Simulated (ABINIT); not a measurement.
# PrZn (Pm-3m) in ABINIT: reference runs

How does PrZn come out in PBE? The cell is run as given.

All numbers are computed with ABINIT 10.8.3 (patched build); they aren't measurements. Logs are shortened: lines on timing, memory, paths and dates and some standing lists are left out, and cuts for length are marked. The log counts tension as positive stress, the text compression.

## Step 1: The structure

It takes space group Pm-3m (No. 221, cubic). The conventional cell has a = 3.692 Å, b = 3.692 Å, c = 3.692 Å, α = 90.00°, β = 90.00°, γ = 90.00°. Pr (site symmetry m-3m) has 8 Zn at 3.20 Å as nearest neighbours. Zn (site symmetry m-3m) has 8 Pr at 3.20 Å as nearest neighbours.

## Step 2: Single point, PBE, collinear spin, ferromagnetic start

The input, run.abi:

```
# Pseudopotentials
pp_dirpath "./"
pseudos "Pr.GGA_PBE-JTH.xml, Zn.GGA_PBE-JTH.xml"

# Structure
structure "poscar:POSCAR"
natom 2

# Plane-wave basis
ecut 22.0
pawecutdg 44.0

# k points
kptopt 1
ngkpt 7 7 7
nshiftk 1
shiftk 0.0 0.0 0.0

# Exchange and correlation
ixc 11

# Bands and occupations
nband 20
occopt 3
tsmear 0.00183747

# Spin
nsppol 2
spinat
     0.0000000000     0.0000000000     2.0000000000
     0.0000000000     0.0000000000     0.0000000000

# SCF cycle
nstep 100
tolvrs 1.0e-9

# Output
iomode 3
prtwf 0
prtden 0
prteig 0
prtebands 0
enunit 1
```

The input, POSCAR:

```
PrZn
1.0
    3.6920000000      0.0000000000      0.0000000000
    0.0000000000      3.6920000000      0.0000000000
    0.0000000000      0.0000000000      3.6920000000
Pr Zn
1 1
Direct
    0.0000000000      0.0000000000      0.0000000000  Pr
    0.5000000000      0.5000000000      0.5000000000  Zn
```

Potentials or basis: JTH PAW PBE v2.0.

Command:

```sh
$ abinit run.abi > log 2>&1
```

run.abo:

```text
.Version 10.8.3 of ABINIT
 Symmetries : space group Pm -3 m (#221); Bravais cP (primitive cubic)
================================================================================
 Values of the parameters that define the memory need of the present run
     intxc =       0    ionmov =       0      iscf =      17    lmnmax =      32
     lnmax =       8     mgfft =      30  mpssoang =       4    mqgrid =    3001
     natom =       2  nloc_mem =       2    nspden =       2   nspinor =       1
    nsppol =       2      nsym =      48    n1xccc =       1    ntypat =       2
    occopt =       3   xclevel =       2
       mpw =        1692          nfft =       27000          nkpt =          20
 PAW method is used; the additional fine FFT grid is defined by:
   mgfftf=        45    nfftf =     91125
================================================================================
================================================================================

--------------------------------------------------------------------------------
------------- Echo of variables that govern the present computation ------------
--------------------------------------------------------------------------------
 -outvars: echo values of preprocessed input variables --------
            acell      1.0000000000E+00  1.0000000000E+00  1.0000000000E+00 Bohr
              amu      1.40907650E+02  6.53900000E+01
             ecut      2.20000000E+01 Hartree
           enunit           1
              ixc          11
         kptrlatt        7    0    0      0    7    0      0    0    7
          kptrlen      4.88380820E+01
            natom           2
            nband          20
            ngfft          30      30      30
          ngfftdg          45      45      45
             nkpt          20
           nspden           2
           nsppol           2
            nstep         100
             nsym          48
           ntypat           2
           occopt           3
        pawecutdg      4.40000000E+01 Hartree
         pawxcdev           0
           prtden           0
        prtebands           0
           prteig           0
            prtwf           0
            rprim      6.9768688569E+00  0.0000000000E+00  0.0000000000E+00
                       0.0000000000E+00  6.9768688569E+00  0.0000000000E+00
                       0.0000000000E+00  0.0000000000E+00  6.9768688569E+00
          spgroup         221
           spinat      0.0000000000E+00  0.0000000000E+00  2.0000000000E+00
                       0.0000000000E+00  0.0000000000E+00  0.0000000000E+00
           tolvrs      1.00000000E-09
           tsmear      1.83747000E-03 Hartree
            typat      1  2
           useylm           1
           xangst      0.0000000000E+00  0.0000000000E+00  0.0000000000E+00
                       1.8460000000E+00  1.8460000000E+00  1.8460000000E+00
[... 154 lines left out ...]
    1      0.00000000000000     0.00000000000000     0.00000000000000
    2      1.84600000000000     1.84600000000000     1.84600000000000

 cartesian forces (hartree/bohr) at end:
    1     -0.00000000000000    -0.00000000000000    -0.00000000000000
    2     -0.00000000000000    -0.00000000000000    -0.00000000000000
 frms,max,avg= 0.0000000E+00 0.0000000E+00   0.000E+00  0.000E+00  0.000E+00 h/b

 cartesian forces (eV/Angstrom) at end:
    1     -0.00000000000000    -0.00000000000000    -0.00000000000000
    2     -0.00000000000000    -0.00000000000000    -0.00000000000000
 frms,max,avg= 0.0000000E+00 0.0000000E+00   0.000E+00  0.000E+00  0.000E+00 e/A
 length scales=  1.000000000000  1.000000000000  1.000000000000 bohr
              =  0.529177210544  0.529177210544  0.529177210544 angstroms
 Fermi (or HOMO) energy (eV) =   5.98563   Average Vxc (eV)= -10.06563
 Eigenvalues (   eV  ) for nkpt=  20  k points, SPIN UP:
 kpt#   1, nband= 20, wtk=  0.00292, kpt=  0.0000  0.0000  0.0000 (reduced coord)
 -30.11073  -11.83450  -11.83450  -11.83450   -0.95988   -0.95988   -0.78850   -0.78850
  -0.78850   -0.32684    5.55977    5.55977    5.91209    6.00540    6.00540    6.00540
   6.50993    6.50993    6.50993   10.57542
 prteigrs : prtvol=0 or 1, do not print more k-points.

 Eigenvalues (   eV  ) for nkpt=  20  k points, SPIN DOWN:
 kpt#   1, nband= 20, wtk=  0.00292, kpt=  0.0000  0.0000  0.0000 (reduced coord)
 -29.03503  -10.94791  -10.94791  -10.94791   -0.92696   -0.92696   -0.77980   -0.77980
  -0.77980   -0.04728    6.22498    6.22498    7.41456    7.41456    7.41456    7.53375
   7.53375    7.53375    8.25572   11.17536
 prteigrs : prtvol=0 or 1, do not print more k-points.

--- !EnergyTerms
iteration_state     : {dtset: 1, }
comment             : Components of total free energy in Hartree
kinetic             :  1.74522423426460E+01
hartree             :  2.46068461853055E+01
xc                  : -8.34938386813642E+00
Ewald energy        : -8.15751418781763E+01
psp_core            :  5.19554123851939E+00
local_psp           : -8.46203866699928E+01
PAW spherical_terms :  1.51389782931615E+01
internal            : -1.12151304356673E+02
'-kT*entropy'       : -3.85806855441484E-03
total_energy        : -1.12155162425227E+02
total_energy_eV     : -3.05189744423360E+03
...

--- !EnergyTermsDC
iteration_state     : {dtset: 1, }
comment             : '"Double-counting" decomposition of free energy'
band_energy         : -3.88876709996485E+00
Ewald energy        : -8.15751418781763E+01
psp_core            :  5.19554123851939E+00
xc_dc               : -2.28052136806898E+01
PAW spherical_terms : -9.07772422611892E+00
internal            : -1.12151305646430E+02
'-kT*entropy'       : -3.85806855441484E-03
total_energy_dc     : -1.12155163714985E+02
total_energy_dc_eV  : -3.05189747932969E+03
...

--- !EnergyTermsWithPAWCore
iteration_state     : {dtset: 1, }
comment             : 'Components of total free energy, including PAW core contributions'
Total energy        : -1.10336080797068E+04
Total energy DC     : -1.10336080809966E+04
Total energy (eV)   : -3.00239771143679E+05
Total energy DC (eV): -3.00239771178775E+05
...

 Cartesian components of stress tensor (hartree/bohr^3)
  sigma(1 1)=  1.80005882E-05  sigma(3 2)=  0.00000000E+00
  sigma(2 2)=  1.80005882E-05  sigma(3 1)=  0.00000000E+00
  sigma(3 3)=  1.80005882E-05  sigma(2 1)=  0.00000000E+00

-Cartesian components of stress tensor (GPa)         [Pressure= -5.2960E-01 GPa]
- sigma(1 1)=  5.29595590E-01  sigma(3 2)=  0.00000000E+00
- sigma(2 2)=  5.29595590E-01  sigma(3 1)=  0.00000000E+00
- sigma(3 3)=  5.29595590E-01  sigma(2 1)=  0.00000000E+00

== END DATASET(S) ==============================================================
================================================================================

 -outvars: echo values of variables after computation  --------
            acell      1.0000000000E+00  1.0000000000E+00  1.0000000000E+00 Bohr
           etotal     -1.1215516371E+02
            fcart     -0.0000000000E+00 -0.0000000000E+00 -0.0000000000E+00
                      -0.0000000000E+00 -0.0000000000E+00 -0.0000000000E+00
            rprim      6.9768688569E+00  0.0000000000E+00  0.0000000000E+00
                       0.0000000000E+00  6.9768688569E+00  0.0000000000E+00
                       0.0000000000E+00  0.0000000000E+00  6.9768688569E+00
           strten      1.8000588245E-05  1.8000588245E-05  1.8000588245E-05
                       0.0000000000E+00  0.0000000000E+00  0.0000000000E+00
           xangst      0.0000000000E+00  0.0000000000E+00  0.0000000000E+00
                       1.8460000000E+00  1.8460000000E+00  1.8460000000E+00
             xred      0.0000000000E+00  0.0000000000E+00  0.0000000000E+00
                       5.0000000000E-01  5.0000000000E-01  5.0000000000E-01
 Calculation completed.
```

Run time: 2.3 min. Hardware: 1 thread of Arm Neoverse N1, shared host; peak memory 0.18 GiB.

Results:

* Free energy: -3051.8975 eV
* Pressure: -0.5 GPa
* Band gap on the k mesh: none (metal or under the smearing width)
* Net moment: 2.66 μB per cell
* Site moments: Pr +2.23; Zn +0.03 μB
* Valence electrons inside the program's atomic spheres: Pr 10.15; Zn 10.74

Caveat: the magnetic or orbital state may not be the lowest; spin-orbit coupling is left out, which moves the levels of the heavy elements; without U or exact exchange the f levels are misplaced, which can close gaps and shift moments and volumes. The state reached can hang on the start; a lower one may exist.

## Step 3: Single point, PBE, collinear spin, ferromagnetic start

The input, run.py:

```python
import json, os
import numpy as np
from ase.units import GPa
from ase.calculators.abinit import Abinit, AbinitProfile
from ase.io import read

atoms = read('PrZn.xyz')
atoms.set_initial_magnetic_moments([2.0, 0.0])

profile = AbinitProfile(command='abinit', pp_paths=[os.path.abspath('pseudos')])
params = dict(
    pps='pawxml', xc='PBE',
    ecut=598.6505,
    pawecutdg=1197.301,
    kptopt=1,
    ngkpt=[7, 7, 7],
    nshiftk=1,
    shiftk=[0.0, 0.0, 0.0],
    ixc=11,
    nband=20,
    occopt=3,
    tsmear=0.05,
    nstep=100,
    tolvrs=1e-09,
    prtwf=0,
    prtden=0,
)

atoms.calc = Abinit(profile=profile, directory='run', **params)
energy = atoms.get_potential_energy()
forces = atoms.get_forces()
stress = atoms.get_stress()
print(f'energy {energy:.6f} eV')
print('forces (eV/A)')
print(np.round(forces, 5))
print('stress (GPa, Voigt, tension positive)', np.round(stress / GPa, 4))
json.dump(dict(energy=energy, forces=forces.tolist(), stress=stress.tolist(), cell=atoms.cell.tolist(), frac=atoms.get_scaled_positions(wrap=False).tolist()), open('results.json', 'w'))
```

The input, PrZn.xyz:

```xyz
2
Lattice="3.6920000000 0.0000000000 0.0000000000 0.0000000000 3.6920000000 0.0000000000 0.0000000000 0.0000000000 3.6920000000" Properties=species:S:1:pos:R:3 pbc="T T T"
Pr     0.0000000000      0.0000000000      0.0000000000
Zn     1.8460000000      1.8460000000      1.8460000000
```

Potentials or basis: JTH PAW PBE v2.0.

Command:

```sh
$ python run.py
```

Log:

```text
energy -3051.897444 eV
forces (eV/A)
[[-0. -0. -0.]
 [-0. -0. -0.]]
stress (GPa, Voigt, tension positive) [0.5296 0.5296 0.5296 0.     0.     0.    ]
```

abinit.in:

```text
spinat
0.00000000000000 0.00000000000000 2.00000000000000
0.00000000000000 0.00000000000000 0.00000000000000
ecut 598.6505 eV
ixc 11
kptopt 1
natom 2
nband 20
ngkpt
7 7 7
nshiftk 1
nsppol 2
nstep 100
occopt 3
pawecutdg 1197.301 eV
prtden 0
prtwf 0
shiftk
0.0 0.0 0.0
tolvrs 1e-09
tsmear 0.05 eV
#Definition of the unit cell
acell
1.00000000000000 1.00000000000000 1.00000000000000 Angstrom
rprim
3.69200000000000 0.00000000000000 0.00000000000000
0.00000000000000 3.69200000000000 0.00000000000000
0.00000000000000 0.00000000000000 3.69200000000000
chkprim 0 # Allow non-primitive cells
#Definition of the atom types
ntypat 2
znucl 30 59
#Enumerate different atomic species
typat
 2 1
pseudos "./pseudos/Zn.GGA_PBE-JTH.xml,
./pseudos/Pr.GGA_PBE-JTH.xml"
#Definition of the atoms
xcart
0.00000000000000 0.00000000000000 0.00000000000000
3.48843442829497 3.48843442829497 3.48843442829497
chkexit 1 # abinit.exit file in the running directory terminates after the current SCF
```

abinit.abo:

```text
.Version 10.8.3 of ABINIT
 Symmetries : space group Pm -3 m (#221); Bravais cP (primitive cubic)
================================================================================
 Values of the parameters that define the memory need of the present run
     intxc =       0    ionmov =       0      iscf =      17    lmnmax =      32
     lnmax =       8     mgfft =      30  mpssoang =       4    mqgrid =    3001
     natom =       2  nloc_mem =       2    nspden =       2   nspinor =       1
    nsppol =       2      nsym =      48    n1xccc =       1    ntypat =       2
    occopt =       3   xclevel =       2
       mpw =        1692          nfft =       27000          nkpt =          20
 PAW method is used; the additional fine FFT grid is defined by:
   mgfftf=        45    nfftf =     91125
================================================================================
================================================================================

--------------------------------------------------------------------------------
------------- Echo of variables that govern the present computation ------------
--------------------------------------------------------------------------------
 -outvars: echo values of preprocessed input variables --------
            acell      1.8897261259E+00  1.8897261259E+00  1.8897261259E+00 Bohr
              amu      6.53900000E+01  1.40907650E+02
          chkexit           1
          chkprim           0
             ecut      2.20000001E+01 Hartree
              ixc          11
         kptrlatt        7    0    0      0    7    0      0    0    7
          kptrlen      4.88380820E+01
            natom           2
            nband          20
            ngfft          30      30      30
          ngfftdg          45      45      45
             nkpt          20
           nspden           2
           nsppol           2
            nstep         100
             nsym          48
           ntypat           2
           occopt           3
        pawecutdg      4.40000002E+01 Hartree
         pawxcdev           0
           prtden           0
            prtwf           0
            rprim      3.6920000000E+00  0.0000000000E+00  0.0000000000E+00
                       0.0000000000E+00  3.6920000000E+00  0.0000000000E+00
                       0.0000000000E+00  0.0000000000E+00  3.6920000000E+00
          spgroup         221
           spinat      0.0000000000E+00  0.0000000000E+00  2.0000000000E+00
                       0.0000000000E+00  0.0000000000E+00  0.0000000000E+00
           tolvrs      1.00000000E-09
           tsmear      1.83746611E-03 Hartree
            typat      2  1
           useylm           1
           xangst      0.0000000000E+00  0.0000000000E+00  0.0000000000E+00
                       1.8460000000E+00  1.8460000000E+00  1.8460000000E+00
            xcart      0.0000000000E+00  0.0000000000E+00  0.0000000000E+00
                       3.4884344284E+00  3.4884344284E+00  3.4884344284E+00
             xred      0.0000000000E+00  0.0000000000E+00  0.0000000000E+00
[... 165 lines left out ...]
 Fermi (or HOMO) energy (hartree) =   0.21997   Average Vxc (hartree)=  -0.36991
 Magnetization (Bohr magneton)=  2.66031627E+00
 Total spin up =  1.38301581E+01   Total spin down =  1.11698419E+01
 Eigenvalues (hartree) for nkpt=  20  k points, SPIN UP:
 kpt#   1, nband= 20, wtk=  0.00292, kpt=  0.0000  0.0000  0.0000 (reduced coord)
  -1.10655   -0.43491   -0.43491   -0.43491   -0.03527   -0.03527   -0.02898   -0.02898
  -0.02898   -0.01201    0.20432    0.20432    0.21727    0.22069    0.22069    0.22069
   0.23924    0.23924    0.23924    0.38864
      occupation numbers for kpt#   1
   1.00000    1.00000    1.00000    1.00000    1.00000    1.00000    1.00000    1.00000
   1.00000    1.00000    0.99980    0.99980    0.81317    0.40239    0.40239    0.40239
   0.00003    0.00003    0.00003    0.00000
 prteigrs : prtvol=0 or 1, do not print more k-points.

 Eigenvalues (hartree) for nkpt=  20  k points, SPIN DOWN:
 kpt#   1, nband= 20, wtk=  0.00292, kpt=  0.0000  0.0000  0.0000 (reduced coord)
  -1.06702   -0.40233   -0.40233   -0.40233   -0.03407   -0.03407   -0.02866   -0.02866
  -0.02866   -0.00174    0.22876    0.22876    0.27248    0.27248    0.27248    0.27686
   0.27686    0.27686    0.30339    0.41069
      occupation numbers for kpt#   1
   1.00000    1.00000    1.00000    1.00000    1.00000    1.00000    1.00000    1.00000
   1.00000    1.00000    0.00827    0.00827    0.00000    0.00000    0.00000    0.00000
   0.00000    0.00000    0.00000    0.00000
 prteigrs : prtvol=0 or 1, do not print more k-points.

--- !EnergyTerms
iteration_state     : {dtset: 1, }
comment             : Components of total free energy in Hartree
kinetic             :  1.74522423711937E+01
hartree             :  2.46068461356191E+01
xc                  : -8.34938387959785E+00
Ewald energy        : -8.15751418781763E+01
psp_core            :  5.19554123851939E+00
local_psp           : -8.46203866014219E+01
PAW spherical_terms :  1.51389782420257E+01
internal            : -1.12151304371838E+02
'-kT*entropy'       : -3.85805612269350E-03
total_energy        : -1.12155162427961E+02
total_energy_eV     : -3.05189744430798E+03
...

--- !EnergyTermsDC
iteration_state     : {dtset: 1, }
comment             : '"Double-counting" decomposition of free energy'
band_energy         : -3.88876719125654E+00
Ewald energy        : -8.15751418781763E+01
psp_core            :  5.19554123851939E+00
xc_dc               : -2.28052136274176E+01
PAW spherical_terms : -9.07772419236103E+00
internal            : -1.12151305650692E+02
'-kT*entropy'       : -3.85805612269350E-03
total_energy_dc     : -1.12155163706815E+02
total_energy_dc_eV  : -3.05189747910737E+03
...

--- !EnergyTermsWithPAWCore
iteration_state     : {dtset: 1, }
comment             : 'Components of total free energy, including PAW core contributions'
Total energy        : -1.10336080797096E+04
Total energy DC     : -1.10336080809884E+04
Total energy (eV)   : -3.00239771143754E+05
Total energy DC (eV): -3.00239771178553E+05
...

 Cartesian components of stress tensor (hartree/bohr^3)
  sigma(1 1)=  1.80011870E-05  sigma(3 2)=  0.00000000E+00
  sigma(2 2)=  1.80011870E-05  sigma(3 1)=  0.00000000E+00
  sigma(3 3)=  1.80011870E-05  sigma(2 1)=  0.00000000E+00

-Cartesian components of stress tensor (GPa)         [Pressure= -5.2961E-01 GPa]
- sigma(1 1)=  5.29613206E-01  sigma(3 2)=  0.00000000E+00
- sigma(2 2)=  5.29613206E-01  sigma(3 1)=  0.00000000E+00
- sigma(3 3)=  5.29613206E-01  sigma(2 1)=  0.00000000E+00

== END DATASET(S) ==============================================================
================================================================================

 -outvars: echo values of variables after computation  --------
            acell      1.8897261259E+00  1.8897261259E+00  1.8897261259E+00 Bohr
           etotal     -1.1215516371E+02
            fcart     -0.0000000000E+00 -0.0000000000E+00 -0.0000000000E+00
                      -0.0000000000E+00 -0.0000000000E+00 -0.0000000000E+00
            rprim      3.6920000000E+00  0.0000000000E+00  0.0000000000E+00
                       0.0000000000E+00  3.6920000000E+00  0.0000000000E+00
                       0.0000000000E+00  0.0000000000E+00  3.6920000000E+00
           strten      1.8001186988E-05  1.8001186988E-05  1.8001186988E-05
                       0.0000000000E+00  0.0000000000E+00  0.0000000000E+00
           xangst      0.0000000000E+00  0.0000000000E+00  0.0000000000E+00
                       1.8460000000E+00  1.8460000000E+00  1.8460000000E+00
             xred      0.0000000000E+00  0.0000000000E+00  0.0000000000E+00
                       5.0000000000E-01  5.0000000000E-01  5.0000000000E-01
 Calculation completed.
```

Wall time 2.3 min (1 thread of Arm Neoverse N1, shared host); peak memory 0.17 GiB.

Results:

```yaml
Free_energy: -3051.8975 eV
Pressure: -0.5 GPa
Band_gap_on_the_k_mesh: none (metal or under the smearing width)
Net_moment: 2.66 μB per cell
Site_moments: Pr +2.23; Zn +0.03 μB
Valence_electrons_inside_the_program's_atomic_spheres: Pr 10.15; Zn 10.74
```

Levels at points of the mesh, in eV from the Fermi level:
Spin up:
```tsv
k point	band 11	band 12	band 13	band 14	band 15	band 16	band 17	band 18
(0.00, 0.00, 0.00)	-0.43	-0.43	-0.07	0.02	0.02	0.02	0.52	0.52
```
Spin down:
| k point | band 7 | band 8 | band 9 | band 10 | band 11 | band 12 | band 13 | band 14 | band 15 | band 16 |
| --- | --- | --- | --- | --- | --- | --- | --- | --- | --- | --- |
| (0.00, 0.00, 0.00) | -6.77 | -6.77 | -6.77 | -6.03 | 0.24 | 0.24 | 1.43 | 1.43 | 1.43 | 1.55 |

Caveat: the magnetic or orbital state may not be the lowest; spin-orbit coupling is left out, which moves the levels of the heavy elements; without U or exact exchange the f levels are misplaced, which can close gaps and shift moments and volumes. The state reached can hang on the start; a lower one may exist.
